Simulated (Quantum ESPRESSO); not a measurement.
A run of Quantum ESPRESSO 7.5 is set up as follows.

pw.in

```
&CONTROL
  calculation = 'scf'
  prefix = 'pwscf'
  outdir = './tmp'
  pseudo_dir = './pseudo'
  tprnfor = .true.
  tstress = .true.
  disk_io = 'nowf'
/
&SYSTEM
  ibrav = 0
  nat = 4
  ntyp = 3
  ecutwfc = 70
  ecutrho = 560
  nbnd = 20
  occupations = 'smearing'
  smearing = 'fd'
  degauss = 0.00367493
/
&ELECTRONS
  conv_thr = 8d-10
  electron_maxstep = 120
  mixing_beta = 0.5
/
ATOMIC_SPECIES
Ga    69.7230 Ga.pbe-dn-kjpaw_psl.1.0.0.UPF
P     30.9738 P.pbe-n-rrkjus_psl.1.0.0.UPF
Al    26.9815 Al.pbe-n-kjpaw_psl.1.0.0.UPF
CELL_PARAMETERS angstrom
   3.8654923400    0.0000000000    0.0000000000
   0.0000000000    3.8654923400    0.0000000000
   0.0000000000    0.0000000000    5.4556078100
ATOMIC_POSITIONS crystal
Ga     0.0071030000    0.0079780000    0.0070700000
P      0.4986620000   -0.0123460000    0.7497490000
P     -0.0044400000    0.5078530000    0.2522380000
Al     0.5050010000    0.5063570000    0.4988520000
K_POINTS automatic
7 7 5 0 0 0
```

Potentials or basis: SSSP 1.3 efficiency PBE.

Command:

```sh
$ OMP_NUM_THREADS=1 pw.x -in pw.in > pw.out
```

Predict the pressure.

2.2 GPa.

Predict the band gap on the k mesh.

1.46 eV, indirect (least direct gap 1.57 eV).

Estimate the largest force.

0.879 eV/Å.

Stress tensor (GPa, compression positive):
```
 1.82 -0.04 -1.10
-0.04  2.49  1.15
-1.10  1.15  2.24
```

Caveat: an odd mesh through Γ misses points on the zone boundary, where band edges often lie.

Run time: the PBE single point behind this (4 atoms in its input) took 7.3 min (wall time) on one thread of Arm Neoverse V1. The host was shared, so the time is rough.
